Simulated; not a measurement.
Crystal: KNiF3.

```xyz
5
Lattice="4.0000 0.0000 0.0000 0.0000 4.0000 0.0000 0.0000 0.0000 4.0000" Properties=species:S:1:pos:R:3 pbc="T T T"
Ni    2.0000    2.0000    2.0000
K     0.0000    0.0000    0.0000
F     2.0000    0.0000    2.0000
F     0.0000    2.0000    2.0000
F     2.0000    2.0000    0.0000
```

Base run:

```yaml
Program: an electronic-structure code
Functional: PBEsol
Potentials_or_basis: built-in PAW
Cutoff: "420 eV (not typed: the program's choice for these potentials)"
k_mesh: 7 × 7 × 7
Occupations: fermi-dirac, width 0.05 eV
Spin: collinear spin, ferromagnetic start
Starting_moments: "[1.0, 0.0, 0.0, 0.0, 0.0] μB"
```

Its results: band gap on the k mesh 0.55 eV, indirect (least direct gap 0.84 eV); pressure 0.1 GPa; net moment 2.00 μB per cell; site moments Ni +1.67; K -0.00; F +0.09 μB.

**Question.** The run is repeated on the same cell with these changes: functional from PBEsol to LDA. What comes out?

**Answer.** Band gap on the k mesh none (metal or under the smearing width); pressure -5.6 GPa; net moment 1.91 μB per cell; site moments Ni +1.58; K -0.00; F +0.09 μB.

LDA binds more tightly than PBEsol, so the same cell stands under less pressure.

Caveats: a cell with one magnetic atom can't hold antiferromagnetic order, which such compounds often take; the PAW data sets come from PBE, with cores solved anew for the run's functional, which leaves a small shift of forces and pressure; the k mesh misses the band edges, so the gap on the mesh is wider than the one along the path (some runs); semilocal functionals often make such compounds metallic where correlation or magnetic order opens a gap, which also shifts bond lengths (some runs).

Wall-clock times with 5 atoms in the input: PBEsol band structure, 21 s on 2 threads of Intel Xeon at 2.7 GHz; LDA band structure, 38 s on one thread of Intel Xeon at 2.3 GHz. Launch command of the longer: `dft run input.yaml --threads 1 --pin off --max-ram 3584MiB --backend cpu --events-out ev --progress --plain --runs-dir out`. This isn't a like-for-like benchmark. The hosts were shared, so the times are rough. The program was a development build.
